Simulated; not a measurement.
Input and command of a calculation (plane waves; scalar-relativistic PAW potentials unless the input names others):

```yaml
crystal:
  lattice:
    - [3.9588992616, -3.2537212989, -0.0042573246]
    - [3.9588992616, 3.2537212989, -0.0042573246]
    - [-1.1846833627, 0.0, 7.8174114357]
  atoms:
    - { symbol: Pd, position: [0.5, 0.0, 0.5] }
    - { symbol: Pd, position: [0.0, 0.5, 0.0] }
    - { symbol: Se, position: [0.0660326526, 0.9339673474, 0.75] }
    - { symbol: Se, position: [0.9339673474, 0.0660326526, 0.25] }
    - { symbol: O, position: [0.2536096196, 0.1130304847, 0.2912452198] }
    - { symbol: O, position: [0.2346196489, 0.804970804, 0.5782677636] }
    - { symbol: O, position: [0.7653803511, 0.195029196, 0.4217322364] }
    - { symbol: O, position: [0.1130304847, 0.2536096196, 0.7912452198] }
    - { symbol: O, position: [0.8869695153, 0.7463903804, 0.2087547802] }
    - { symbol: O, position: [0.195029196, 0.7653803511, 0.9217322364] }
    - { symbol: O, position: [0.804970804, 0.2346196489, 0.0782677636] }
    - { symbol: O, position: [0.7463903804, 0.8869695153, 0.7087547802] }
basis:
  ecutwfc: 420
kpoints:
  mp_grid: { grid: [6, 6, 4] }
hamiltonian:
  xc: pbe
  dispersion: d4
scf:
  occupations: { method: gaussian, width: 0.02 }
  algorithm: direct_min
output:
  forces: true
  eigenvalues: true
  stress: true
```

```bash
dft run input.yaml --threads 1 --pin off --max-ram 2560MiB --backend cpu --events-out ev --progress --plain --runs-dir out
```

Abridged log:
```
Pseudopotentials: kind: paw
Pseudopotential: Pd, paw, valence charge 18, recommended cutoff 420 eV (normal)
Pseudopotential: Se, paw, valence charge 16, recommended cutoff 420 eV (normal)
Pseudopotential: O, paw, valence charge 6, recommended cutoff 420 eV (normal)
Functional definition: PBE
Crystal: 12 atoms, lattice volume = 201.362 Å³
Basis set: ecut = 420 eV, 3961 PW (Γ), exchange–correlation on 72×72×108 points (8 copies of the dense FFT grid, shifted against one another)
Bands: 70, of which v1, the nominal top of the filled ones, is band 58 counted from 1 (57 counted from 0)
Symmetry: 4 space group operations
Space group: C2/c (ITA 15), of the structure as read, at distance tolerance 5.9e-5 Å
k-points: 47 of 144
Initial density: superposition of atomic densities (neutral atoms: chi_scale 0, normalization atom), corrected by the library's trained network
Initial wavefunctions: pseudopotential atomic-orbital guess
Functional: x = pbe(κ = 0.804, μ = 0.21951497), c = pbe(β = 0.06672455)
SCF iter   1: F=—  HF=-29411.407953 eV  |F-HF|=—  |Δ(HF+E_count)|=         —  Δρ=4.31e-3  dr2=3.60e-2  ethr=1.77e-3  ⟨swp⟩=13.7  Hψ=14989  notcnv=0
SCF iter   2: F=—  HF=-29411.409301 eV  |F-HF|=—  |Δ(HF+E_count)|=   1.35e-3  Δρ=1.66e-3  dr2=4.94e-3  ethr=3.11e-5  ⟨swp⟩=5.9  Hψ=9193  notcnv=0  defer=36
SCF iter   3: F=—  HF=-29411.408208 eV  |F-HF|=—  |Δ(HF+E_count)|=   1.09e-3  Δρ=4.77e-4  dr2=6.11e-4  ethr=4.26e-6  ⟨swp⟩=3.0  Hψ=6687  notcnv=0  defer=9
SCF iter   4: F=—  HF=-29411.408048 eV  |F-HF|=—  |Δ(HF+E_count)|=   1.61e-4  Δρ=1.65e-4  dr2=5.81e-5  ethr=4.92e-8  ⟨swp⟩=4.1  Hψ=13302  notcnv=0  defer=7
SCF iter   5: F=—  HF=-29411.408035 eV  |F-HF|=—  |Δ(HF+E_count)|=   1.25e-5  Δρ=4.24e-5  dr2=3.87e-6  ethr=4.92e-8  ⟨swp⟩=2.1  Hψ=6030  notcnv=0  defer=2
SCF iter   6: F=—  HF=-29411.408034 eV  |F-HF|=—  |Δ(HF+E_count)|=   1.11e-6  Δρ=1.30e-5  dr2=3.64e-7  ethr=3.33e-9  ⟨swp⟩=3.0  Hψ=6147  notcnv=0  defer=2
SCF iter   7: F=-29411.408034 eV  HF=-29411.408034 eV  |F-HF|=1.21e-8  |Δ(HF+E_count)|=   6.26e-8  Δρ=2.03e-6  dr2=7.84e-9  ethr=3.13e-10  ⟨swp⟩=4.0  Hψ=6710  notcnv=0  defer=2
the search or the solves at the SCF's close may have found levels that the self-consistency loop had missed (the run counts none). By its estimate they hold under 1e-12 electrons; where the run keeps them, the occupations were computed again with them
SCF 1 converged in 7 iterations: F = -29411.408034 eV  dr2 = 7.84e-9
  Residual-converged pass: ⟨swp⟩=3.0  Hψ=7860  notcnv=0  max |occ|·‖R‖ = 6.2e-6 eV (tolerance 6.7e-6 eV) dr2=8.95e-9  dr2_onsite=6.18e-9  max |Δocc| = 0.0e0
SCF converged after 7 iterations
Stability not checked: this state was not tested for a lower state beside it, because a direct minimisation reached the state, and no test of it is asked (direct_minimisation; see scf.lower_state_search)
Free energy (F): -29411.408034 eV
Harris-Foulkes:  -29411.408034 eV  (|F-HF|=1.21e-8)
Internal energy: -29411.408034 eV  (E = F + TS)
E sigma→0 (E₀):  -29411.408034 eV
Fermi energy:    5.026712 eV
  E_disp       = -2.048248  (pairwise vdW)
--- Forces (eV/Å), atoms counted from 1 ---
  atom   1  Pd     0.00000000     0.00000000     0.00000000
  atom   2  Pd     0.00000000     0.00000000     0.00000000
  atom   3  Se     0.00000000    -0.00374149     0.00000000
  atom   4  Se     0.00000000     0.00374149     0.00000000
  atom   5  O     -0.00898332     0.00340947    -0.00663972
  atom   6  O     -0.00570836     0.00976022     0.00023499
  atom   7  O      0.00570836    -0.00976022    -0.00023499
  atom   8  O     -0.00898332    -0.00340947    -0.00663972
  atom   9  O      0.00898332     0.00340947     0.00663972
  atom  10  O      0.00570836     0.00976022    -0.00023499
  atom  11  O     -0.00570836    -0.00976022     0.00023499
  atom  12  O      0.00898332    -0.00340947     0.00663972
--- Stress (GPa, compression-positive) ---
       -1.760602       0.000000      -0.027948
        0.000000      -1.668671       0.000000
       -0.027947       0.000000      -1.812470
  P = ⅓ Tr σ = -1.7472 GPa (-17.472 kbar)
```

Apart from outputs, empty bands and the relaxation, which only the reference makes, the input differs from a reference run on usual settings in hamiltonian.dispersion: not typed → "d4"; scf.algorithm: not typed → "direct_min". The reference, at the same geometry, ended its own course with pressure 0.00 GPa, largest force 0.003 eV/Å, gap on the mesh 1.25 eV. This run converged in 7 SCF iterations with an energy at zero smearing 171 meV/atom below the reference's (the Hamiltonian itself differs), pressure -1.75 GPa, largest force 0.012 eV/Å, gap on the mesh 1.25 eV.

It took 4 min on 1 thread of Arm Neoverse V1, on a shared host, peak memory 1.6 GiB.